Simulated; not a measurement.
**Ni: checking an input**

We look at Ni: a measured crystal structure (space group Fm-3m), with 1 atom per cell. Source: COD entry 9012994, which need not be the ambient phase.

Computed with DFT, PBE+U, PAW, plane waves, scalar-relativistic in a development build ahead of 0.2.0.

```yaml
crystal:
  lattice:
    - [0.0, 1.76855, 1.76855]
    - [1.76855, 0.0, 1.76855]
    - [1.76855, 1.76855, 0.0]
  atoms:
    - { symbol: Ni, position: [0.0, 0.0, 0.0], spin: 2.0 }
magnetization:
  spin_polarized: true
hamiltonian:
  xc: pbe
  pseudopotentials: { kind: paw }
  hubbard: { sites: [{ species: Ni, l: d, u_eff: 4.8 }] }
basis:
  ecutwfc: 420
kpoints:
  mp_grid: { grid: [13, 13, 13] }
scf:
  occupations: { method: fixed }
  lower_state_search: "off"
  max_iter: 70
output:
  forces: true
  stress: true
```

With one magnetic atom in the cell its copies can only be parallel; orders in a larger cell may lie lower. Only one magnetic start was run, with no search, so the state need not be the lowest.

The run was started with:
```sh
dft run input.yaml --threads 2 --pin off --max-ram 5120MiB --backend cpu --events-out ev --progress --plain --runs-dir out
```

Machine: 2 threads of AMD EPYC 7571, on a shared host.

Task: Does the program run this input?

Result: No, it refuses it: inconsistent input (scf.occupations.method, magnetization): a σ = 0 step fill (method: fixed, or a smearing width below the step floor) with no hard lock on the total moment puts the same N_el/2 bands in each spin channel, which gives a total moment of zero, but the starting moments sum to +2.0000 μB; make the starting moments (crystal.atoms[].spin / magnetization.per_species / magnetization.initial_magnetization) sum to zero, or set magnetization.spin_locking.lock_magnetization: hard with an even integer magnetization.initial_magnetization, or use a smearing method with a finite width, such as fermi_dirac

Task: What has to change?

Result: The setting at fault is “fixed occupations”: with Fermi–Dirac smearing of 0.1 eV and the automatic number of bands the same cell converges in 10 iterations, spin-polarised, site moments Ni1 0.73 μB, total 0.67 μB per cell, no gap on the k-mesh. Changes that cure it: Fermi–Dirac smearing of 0.1 eV (10 iterations).
